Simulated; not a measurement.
## Structure relaxation of Be₅Pd

These are results of DFT PBE, scalar-relativistic, plane waves, PAW, not measurements. Cutoff 420 eV, Γ-centred k mesh, Gaussian smearing, no spin polarisation in the final step.

This is the end of a relaxation of cell and atoms.

```xyz
6
Lattice="0.0000 2.9943 2.9943 2.9943 0.0000 2.9943 2.9943 2.9943 0.0000" Properties=species:S:1:pos:R:3 pbc="T T T"
Be    4.4915    4.4915    4.4915
Be    3.7417    2.2469    3.7417
Be    3.7417    3.7417    2.2469
Be    2.2469    3.7417    3.7417
Be    2.2469    2.2469    2.2469
Pd    0.0000    0.0000    0.0000
```

Formation energies are uncorrected and refer to the elements' standard structures at the same level.

(1) What space group does it have?

(2) How far does it lie from the elements in energy?

(3) Is it a metal?

Answers

(1) F-43m (No. 216). Conventional cell: a = 5.989 Å. Around Be on Wyckoff site c (1 atom of the primitive cell) lie 12 Be at 2.48 Å and 4 Pd at 2.59 Å; Be on Wyckoff site e (4 atoms of the primitive cell) is coordinated by 6 Be at 2.11–2.12 Å, 3 Be at 2.48 Å and 3 Pd at 2.48 Å; around Pd lie 16 Be at 2.48–2.59 Å.

(2) -0.31 eV/atom.

(3) Yes, bands cross the Fermi level on the 12×12×12 mesh.

The final run used a 12×12×12 mesh on its 6-atom cell and 0.10 eV smearing. The k mesh leaves about 4 meV/atom of noise in metals.

Cost: 2 runs of about 0.52 core-minutes in all, on Arm Neoverse V2 (shared hosts).